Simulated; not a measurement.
**HgS under changes of volume**

One of the cells (25.047 Å³/atom); the others are scaled copies at fixed shape and fractional positions:

```
Hg S
1.0
     0.00000    2.92585    2.92585
     2.92585    0.00000    2.92585
     2.92585    2.92585    0.00000
Hg S
1 1
Direct
  0.00000 0.00000 0.00000
  0.75000 0.75000 0.75000
```

Measurements of this composition are mostly on another form, of space group No. 152.

| Quantity | Value |
| --- | --- |
| Program | unnamed code |
| Functional | PBE0 |
| Potentials or basis | built-in PAW |
| Cutoff | 420 eV (not typed: the program's choice for these potentials) |
| k mesh | 6 × 6 × 6 |
| Occupations | fermi-dirac, width 0.05 eV |
| Spin | no spin polarisation |

```tsv
volume (Å³/atom)	energy over the lowest point (meV/atom)	pressure (GPa)	gap on the mesh (eV)
23.544	?	?	?
24.045	29.50	5.4	1.10
24.546	15.20	3.7	1.06
25.047	5.87	2.2	1.03
25.548	0.95	0.9	0.99
26.049	0.00	-0.3	0.96
26.550	2.58	-1.4	0.92
```

Question: What does the run at 23.544 Å³/atom give?

Answer: Energy over the lowest point 49.32 meV/atom; pressure 7.3 GPa; gap on the mesh 1.13 eV.

Worked out: A Birch-Murnaghan fit of order 3 (a polynomial in V^(-2/3)) to the other rows has its minimum at 25.93 Å³/atom with B0 = V·E''(V) = 60 GPa and B' = 4.8. It gives 49.35 meV/atom at 23.544 Å³/atom, against the run's 49.32, and -dE/dV = 7.3 GPa, against 7.3. A straight line through the other rows of the gap, of slope -1.79 eV per unit of ln V (its deformation potential), extrapolates to 1.14 eV, against the run's 1.13.

Energies are extrapolated to zero smearing.

Caveats: spin-orbit coupling is left out, which moves the levels of the heavy elements; the PAW data sets come from PBE, with cores solved anew for the run's functional, which leaves a small shift of forces and pressure; the thresholds are loose for stress.

Time and hardware: 7 timed runs behind this (PBE0 single point; inputs of 2 atoms) took 11 to 15 s of wall time each (median 13 s), on one NVIDIA H100 GPU, with 2 threads of AMD EPYC 7R13 (Zen 3). The hosts were shared with other jobs. The program was a development build.
